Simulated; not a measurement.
# TaC: how the free axis answers a strain

TaC, Fm-3m, a = 4.475 Å. The program: PBE, PAW, 420 eV, Γ-centred 16×16×12 mesh on 4 atoms, Gaussian smearing 0.10 eV; no spin polarisation. Series: uniaxial strain along a, with b, c and atoms relaxed; x is the strain in per cent. The axes a, b, c are those of the computed cell (3.165, 3.165, 4.475 Å), along [1 1 0], [-1 1 0], [0 0 1] of the cell named above. y is the change of c in per cent of 4.475 Å.

```tsv
x (%)	y (%)
-6.0	?
-4.0	0.47
-2.0	0.25
0.0	0.00
2.0	-0.21
4.0	-0.51
6.0	-0.84
```

**Question.** Fit y = c1 x + c2 x² to the other rows, say what c1 measures, and predict the missing y.

**Answer.** Least squares on the rows shown. y = −0.1239 x − 0.002153 x². So −c1 = 0.124 is Poisson's ratio for this pair of axes. Along b the same runs (not shown) give 0.38. With a term in x³ added, the coefficient of x becomes -0.1126, 9 % less, which shows how far this figure hangs on the form. At x = -6.0 the fit asked for gives 0.67 %. The run gave 0.63 %, so the fit is 0.04 % too high, within twice the rms miss on the fitted rows (0.02 %).

Spin–orbit coupling is left out, which can shift energies with elements as heavy as these.

Wall time of the runs with 4 atoms in the input, where recorded: PBE single point, 9.2 s on one thread of Intel Xeon Platinum 8488C (Sapphire Rapids); PBE cell relaxation (6 runs), 39 to 63 s each on one thread of AMD EPYC 9R45 (Zen 5). This isn't a like-for-like benchmark. The hosts were shared, so the times are rough. The program was a development build.
